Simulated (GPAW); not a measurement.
Set up this calculation in GPAW 26.7.0, as an ASE script.

```yaml
Task: relaxation of cell and atoms
Functional: PBEsol
Dispersion: D3
Potentials_or_basis: PAW data sets generated in the run's folder for this functional
Cutoff: 600 eV
Basis: pw
k_mesh: 5 × 5 × 5
Occupations: fermi-dirac, width 0.05 eV
Spin: no spin polarisation
Maxiter: 150
Optimizer: BFGS
Fmax: 0.02 eV/Å
Max_steps: 60
Convergence: density=1e-05 forces=0.0001
```

Ti3Pt:

```
Pt Ti
1.0
     5.03000    0.00000    0.00000
     0.00000    5.03000    0.00000
     0.00000    0.00000    5.03000
Pt Ti
2 6
Direct
  0.50000 0.50000 0.50000
  0.00000 0.00000 0.00000
  0.00000 0.50000 0.25000
  0.00000 0.50000 0.75000
  0.50000 0.25000 0.00000
  0.75000 0.00000 0.50000
  0.50000 0.75000 0.00000
  0.25000 0.00000 0.50000
```

These files were run (other wordings do the same):

run.py

```python
from ase import Atoms
from ase.calculators.mixing import SumCalculator
from ase.filters import FrechetCellFilter
from ase.io import write
from ase.optimize import BFGS
from dftd3.ase import DFTD3
from gpaw import GPAW, PW, setup_paths

setup_paths.insert(0, '.')

atoms = Atoms(['Pt', 'Pt', 'Ti', 'Ti', 'Ti', 'Ti', 'Ti', 'Ti'],
              cell=[[5.03, 0.0, 0.0],
                    [0.0, 5.03, 0.0],
                    [0.0, 0.0, 5.03]],
              scaled_positions=[[0.5, 0.5, 0.5],
                                [0.0, 0.0, 0.0],
                                [0.0, 0.5, 0.25],
                                [0.0, 0.5, 0.75],
                                [0.5, 0.25, 0.0],
                                [0.75, 0.0, 0.5],
                                [0.5, 0.75, 0.0],
                                [0.25, 0.0, 0.5]],
              pbc=True)

calc = GPAW(mode=PW(600),
            xc='PBEsol',
            kpts={'size': (5, 5, 5), 'gamma': True},
            occupations={'name': 'fermi-dirac', 'width': 0.05},
            nbands=89,
            convergence={'density': 1e-05, 'forces': 0.0001},
            maxiter=150,
            txt='gpaw.txt')
atoms.calc = SumCalculator([calc, DFTD3(method='pbesol', damping='d3zero')])
opt = BFGS(FrechetCellFilter(atoms), trajectory='relax.traj', logfile='-')
done = opt.run(fmax=0.02, steps=60)
calc.write('gs.gpw')
write('result.traj', atoms)
print('Converged:', done)
print('Cell:', atoms.cell.cellpar().round(4))
print('Volume:', round(atoms.get_volume(), 4))
print(atoms.get_scaled_positions().round(5))
```

Potentials or basis: PAW data sets generated in the run's folder for this functional, pw.

Command:

```bash
$ gpaw-setup -f PBEsol Pt Ti
$ OMP_NUM_THREADS=1 python run.py
```

Results of the run:

The relaxed volume is 14.81 Å³/atom and the relaxed cell is a = 4.911 Å, b = 4.911 Å, c = 4.911 Å, α = 90.00°, β = 90.00°, γ = 90.00°. The space group after relaxing (to 0.05 Å) is Pm-3n (No. 223), the energy gained by relaxing is 37.0 meV/atom and the ionic steps are 4. The pressure after relaxing is -0.1 GPa and the band gap on the k mesh is none (metal or under the smearing width). The dispersion energy per atom is -0.521 eV.

Caveat: the real-space grid changes only in steps as the cell moves; pairwise dispersion overbinds metals, which lowers pressure and volume.

It took 6.3 min on 1 thread of Arm Neoverse V2, on a shared host, peak memory 0.42 GiB.
